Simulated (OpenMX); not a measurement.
Crystal: CuO.

```
Cu O
1.0
     0.00000    2.11656    2.11656
     2.11656    0.00000    2.11656
     2.11656    2.11656    0.00000
Cu O
1 1
Direct
  0.02950 0.02810 0.90803
  0.47050 0.47190 0.59197
```

The cell comes from a database or a generator and needn't be the stable form of this composition.

The cell isn't the ideal one: atom 2 moved 0.45 Å.

Base run:

| Property | Result |
| --- | --- |
| Program | OpenMX 3.8.5 |
| Functional | PBE |
| Potentials or basis | OpenMX 2013 PBE set, Cu6.0H-s3p2d2f1, O6.0-s3p2d2, grid cutoff 500 Ry |
| k mesh | 11 × 11 × 11 |
| Occupations | fermi-dirac, width 0.05 eV |
| Spin | no spin polarisation |

Its results: pressure 21.4 GPa; largest force 1.277 eV/Å.

Question: The run is repeated on the same cell with these changes: potentials or basis from OpenMX 2013 PBE set, Cu6.0H-s3p2d2f1, O6.0-s3p2d2, grid cutoff 500 Ry to OpenMX 2013 PBE set, Cu6.0H-s3p2d2, O6.0-s2p2d1, grid cutoff 500 Ry. What comes out?

Answer: Pressure 22.8 GPa; largest force 1.362 eV/Å.

Caveats: so large a pressure means that the cell lies far from this level's equilibrium, or that cutoff or potentials fall short; the basis of atomic orbitals isn't converged, which shifts pressures, moduli and gaps; an odd number of electrons without spin polarisation forces a metal; a magnetic or distorted state may lie lower; the run has no spin polarisation.

Of two timed runs behind this (PBE band structure; inputs of 2 atoms), the shorter took 1.7 min of wall time and the longer 4.7 min, on one thread of Arm Neoverse N1 or Arm Neoverse V1. Launch command: `openmx CuO.dat -nt 1 > CuO.std`. The hosts were shared with other jobs.
